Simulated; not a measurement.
Runs of the program on CuSiO3. It takes space group Pmma (No. 51, orthorhombic). Conventional cell: a = 8.958 Å, b = 2.860 Å, c = 4.918 Å, α = 90.00°, β = 90.00°, γ = 90.00°. Cu (site symmetry 2/m) is surrounded by 4 O at 1.93 Å. Around Si (site symmetry mm2) lie 4 O at 1.64 to 1.67 Å. Around O (site symmetry mm2) lie 2 Si at 1.67 Å. Around O (site symmetry m) lie 1 Si at 1.64 Å. The cell is a database's computed one.

```csv
task,level,U,cell,cutoff (eV),hubbard projectors,double counting,points for each segment of the path,gap on the mesh (eV),pressure (GPa),relaxed volume (Å³/atom),largest force (eV/Å)
relaxation of cell and atoms,LDA+U,Cu d U = 4 eV,relaxed,420,ortho-atomic (the default),fll (the default),-,none,0.0,11.04,-
relaxation of cell and atoms,PBEsol+D4,-,relaxed,420,-,-,-,none,0.0,11.31,-
band structure,r2SCAN,-,as given,500,-,-,10,none,(c),-,0.44
relaxation of cell and atoms,LDA+U,Cu d U = 8 eV,relaxed,420,ortho-atomic (the default),fll (the default),-,none,0.0,11.03,-
relaxation of cell and atoms,PBEsol+D3(BJ)+ATM,-,relaxed,420,-,-,-,none,0.0,11.28,-
band structure,PBEsol,-,as given,420,-,-,10,none,-3.2,-,(a)
band structure,LDA,-,as given,420,-,-,10,none,-8.1,-,0.62
relaxation of cell and atoms,LDA,-,relaxed,420,-,-,-,none,0.0,(b),-
```

Alike in all rows: potentials or basis built-in PAW; no spin polarisation; k mesh 3 × 9 × 6; smearing fermi-dirac 0.05 eV.

Question: Estimate the missing entries.

Answer: (a) 0.60; (b) 11.08; (c) -4.4.

Caveats: the run has no spin polarisation; the PAW data sets come from PBE, with cores solved anew for the run's functional, which leaves a small shift of forces and pressure; semilocal functionals often make such compounds metallic where correlation or magnetic order opens a gap, which also shifts bond lengths (some runs); the plane-wave basis is chosen anew once the cell has moved, so the energies of steps on either side of that aren't comparable (some runs); U without spin polarisation on a metal has little footing (some runs); pairwise dispersion overbinds metals, which lowers pressure and volume (some runs).

A k mesh can miss the band edges.

A gap of «none» marks a metal or a gap under the smearing width.

Not every run made on this cell is shown here.

Time and hardware: 8 timed runs behind this (inputs of 10 atoms) needed 25 s to 1.7 min of wall time each (median 48 s), on 4 threads of various AMD EPYC and Arm Neoverse processors. Among them: PBEsol+D4 cell relaxation, 25 s; PBEsol band structure, 34 s; LDA band structure, 37 s; r2SCAN band structure, 59 s; LDA cell relaxation, 71 s; LDA+U cell relaxation (2 runs), 94 s to 1.7 min each. Launch command: `dft run input.yaml --threads 4 --pin off --max-ram 11264MiB --backend cpu --events-out ev --progress --plain --runs-dir out`. Each time covers all that its run computed. The hosts were shared, so the times are rough. The program was a development build.
